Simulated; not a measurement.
## PbCSNCl — ³⁵Cl NMR of the central transition

Cell: a refined structure from the COD whose atoms were relaxed with PBE, the cell held.

Space group Pnma (No. 62); a = 10.1660, b = 4.2550, c = 9.5890 Å.

```
site  Wyckoff  site symmetry       x       y       z
  Pb       4c            .m.  0.1928  0.7500  0.0784
   C       4c            .m.  0.9810  0.2500  0.3595
   S       4c            .m.  0.1354  0.2500  0.3098
   N       4c            .m.  0.8700  0.2500  0.3961
  Cl       4c            .m.  0.9025  0.7500  0.1043
```

One atom of each set is listed.

All values are calculated (DFT, PBE, plane waves and PAW, scalar-relativistic, 420 eV cutoff, Γ-centred 3×7×3 k-points, Fermi–Dirac smearing 0.02 eV), not measured.

³⁵Cl has I = 3/2 and Q = -81.12 mb (Pyykkö 2018); at 9.4 T its Larmor frequency is ν₀ = 39.3 MHz. Only the quadrupole interaction is simulated: positions count from each site's isotropic chemical shift, and shift anisotropy, dipolar and J coupling are left out.

Simulated pattern of one Cl site (static powder, Gaussian broadening 10 kHz):

| offset (kHz) | height |
| --- | --- |
| -136.6 | 0 |
| -129.8 | 7 |
| -122.9 | 30 |
| -116.0 | 44 |
| -109.2 | 48 |
| -102.3 | 50 |
| -95.5 | 53 |
| -88.6 | 56 |
| -81.7 | 59 |
| -74.9 | 64 |
| -68.0 | 71 |
| -61.2 | 82 |
| -54.3 | 99 |
| -47.4 | 96 |
| -40.6 | 81 |
| -33.7 | 73 |
| -26.8 | 69 |
| -20.0 | 67 |
| -13.1 | 66 |
| -6.3 | 66 |
| 0.6 | 63 |
| 7.5 | 57 |
| 14.3 | 58 |
| 21.2 | 65 |
| 28.0 | 82 |
| 34.9 | 100 |
| 41.8 | 76 |
| 48.6 | 53 |
| 55.5 | 44 |
| 62.3 | 28 |
| 69.2 | 6 |
| 76.1 | 0 |

Question: Which |C_Q| and η does the pattern imply?

Answer: The pattern spans 189 kHz before broadening and its centre of gravity is at -28.0 kHz, which fixes P_Q; the places of the horns and steps fix η. That gives P_Q = 6.63 MHz, |C_Q| = 6.45 MHz and η = 0.41. The sign of C_Q can't be read from the pattern.

Without spin–orbit coupling the gradients at and beside Pb can be off by some per cent, at some sites by more.

Cost: the run behind this (20 atoms in its input) took 5.1 min of wall time on one thread of Arm Neoverse V1. Launch command: `dft run input.yaml --threads 1 --pin off --max-ram 3072MiB --backend cpu --events-out ev --progress --plain --runs-dir out`. The host was shared, so the time is rough. The program was a development build.
